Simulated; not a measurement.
**4 guesses for Nb2O5 and where they end**

The calculation used an electronic-structure code, DFT PBE, scalar-relativistic, plane waves, PAW. All cells share a 420 eV cutoff and Γ-centred k meshes spaced at most about 0.3 Å⁻¹ (about 0.25 or finer for metals, 2π included). No spin polarisation in the final relaxations.

Each guess was relaxed in cell and atoms at zero pressure, within the symmetry of its start. All energies are static (0 K, no zero-point motion). Coordination counts O atoms around Nb (those within 1.25 times the shortest such distance or 1.15 times the sum of covalent radii; a plus sign parts nearer from farther groups).

```csv
guess,made from,start group,V start (Å³/atom),end group,V end (Å³/atom),coordination at the end,gap on mesh (eV),E over the lowest end (meV/atom)
1,a Materials Project cell,C2/m,14.4,C2/m,14.3,Nb 4+2,2.34,0
2,random cell,P4/mmm,11.2,?,?,?,?,?
3,random cell,Pmmm,12.7,Pmmm,10.6,Nb 2+2+4,0,973
4,random cell,R-3m,12.2,R-3m,14.0,Nb 5,0.22,647
```

Guess 2 as it starts:

```
Nb O
1.0
     4.62413    0.00000    0.00000
     0.00000    4.62413    0.00000
     0.00000    0.00000    3.67909
Nb O
2 5
Cartesian
  0.0000 2.3121 0.0000
  2.3121 0.0000 0.0000
  1.3349 1.3349 1.8395
  3.2892 3.2892 1.8395
  3.2892 1.3349 1.8395
  1.3349 3.2892 1.8395
  2.3121 2.3121 0.0000
```

Question: Fill in the missing row: what does this guess relax into, and where does it rank?

Answer: It ends in space group P4/mmm (No. 123), with a = 4.822 Å, c = 2.783 Å, 9.2 Å³/atom and no gap. It lies 1.26 eV/atom over the lowest end, above guess 3 and so the highest of the set. Counting O atoms around Nb, this end has Nb 8+2 and the lowest (guess 1) has Nb 4+2.

```cif
data_structure
_symmetry_space_group_name_H-M 'P 1'
_symmetry_Int_Tables_number 1
_cell_length_a 4.8224
_cell_length_b 4.8224
_cell_length_c 2.7832
_cell_angle_alpha 90.000
_cell_angle_beta 90.000
_cell_angle_gamma 90.000
_cell_volume 64.72
loop_
_atom_site_label
_atom_site_type_symbol
_atom_site_fract_x
_atom_site_fract_y
_atom_site_fract_z
_atom_site_occupancy
Nb1 Nb 0.00000 0.50000 0.00000 1
Nb2 Nb 0.50000 0.00000 0.00000 1
O1 O 0.22828 0.22828 0.50000 1
O2 O 0.77172 0.77172 0.50000 1
O3 O 0.77172 0.22828 0.50000 1
O4 O 0.22828 0.77172 0.50000 1
O5 O 0.50000 0.50000 0.00000 1
```

Formation energies are uncorrected and refer to the elements' standard structures at the same level (O₂ as a molecule).

Question: Is the lowest end bound against the elements?

Answer: Yes: its formation energy is −2.661 eV/atom. A negative formation energy is needed for stability but isn't enough: competing phases decide.

Kohn–Sham gaps at this level usually fall short of measured ones. A magnetic state wasn't ruled out in cells without spin, among them R-3m, Pmmm, P4/mmm. Cells relaxed within their symmetry can be saddle points. The part of the Crystallography Open Database at hand lists Nb2O5 in space groups No. 3, 12, 15, 139; sharing a group (C2/m) doesn't make a cell the listed structure. Some structure types and database cells were kept out of the candidates from the start, so a known form may be missing.

Cost: 4 of the runs behind this (PBE cell relaxation; inputs of 7 atoms) needed 52 s to 3 min of wall time each, on one thread of Intel Xeon Platinum 8488C (Sapphire Rapids). Launch command: `dft run input.yaml --threads 1 --pin off --max-ram 2560MiB --backend cpu --events-out ev --progress --plain --runs-dir out`. The hosts were shared, and the program was a development build.
